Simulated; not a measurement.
**Levels of theory for RhCl3 (C2/m)**

All numbers come from an electronic-structure code. Calculated for a static, non-magnetic cell.

Structure: an 8-atom cell of RhCl3 (C2/m) from a materials database, at its r2SCAN+rVV10 minimum. Space group C2/m (No. 12), monoclinic; a = 5.962 Å, b = 10.329 Å, c = 5.976 Å, β = 108.3° in the conventional setting, 21.84 Å³ an atom. Around Rh lie 6 Cl at 2.34–2.35 Å; around Cl lie 2 Rh at 2.34 Å; around Cl lie 2 Rh at 2.35 Å.

```
CELL_PARAMETERS angstrom
2.98088 -5.16473 0.01803
2.98088 5.16473 0.01803
-1.91181 0.00000 5.66224
ATOMIC_POSITIONS crystal
Rh 0.16659 0.83341 0.00000
Rh 0.83341 0.16659 0.00000
Cl 0.92146 0.57248 0.23100
Cl 0.42752 0.07854 0.76900
Cl 0.77662 0.77662 0.76714
Cl 0.22338 0.22338 0.23286
Cl 0.57248 0.92146 0.23100
Cl 0.07854 0.42752 0.76900
```

Gaps on the r2SCAN+rVV10 cell, each the least over its mesh and the special points:
```csv
level,k mesh,gap (eV),kind,edges,least direct gap (eV)
PBE+SOC,6×6×4,1.44,indirect,"Y → (0.427, 0.427, -0.370)",1.52
r2SCAN,6×6×4,1.80,indirect,"Y → (0.427, 0.427, -0.370)",1.87
HSE06,4×4×4,3.08,indirect,"Y → (0.427, 0.427, -0.370)",3.13
PBE0,4×4×4,3.84,indirect,"Y → (0.427, 0.427, -0.370)",3.89
```
Wave cutoffs: 420 eV, 500 eV (r2SCAN).
Points off the special ones are mesh points or PBE's searched band edges, reused at the other levels. PBE's own run along the path (1.46 eV) came before the search for the edges and missed one, so it isn't listed.

With HSE06 the valence top lies at Y and the conduction bottom at k = (0.427, 0.427, -0.370), 3.08 eV higher; the smallest vertical gap, at Y, is 3.13 eV.

All these functionals give a gap of the same kind, indirect.

Only the levels marked +SOC include spin-orbit coupling.

Coordinates of k points refer to the reciprocal vectors of the primitive cell of the runs.

The meshes of the hybrids are coarse, so their gaps aren't converged to the digits shown.

Run times: 7 timed runs behind this (inputs of 8 atoms) needed 11 s to 4.1 min of wall time each (median 59 s), on 4 threads of Intel Xeon Platinum 8375C (Ice Lake). Among them: PBE band structure, 11 s; r2SCAN single point, 16 s; r2SCAN+rVV10 relaxation, 76 s; PBE0 single point, 4 min; HSE06 single point, 4.1 min. Launch command: `dft run input.yaml --threads 4 --pin off --max-ram 5529MiB --backend cpu --events-out ev --progress --plain --runs-dir out`. This isn't a like-for-like benchmark. The hosts were shared with other jobs. The program was a development build.
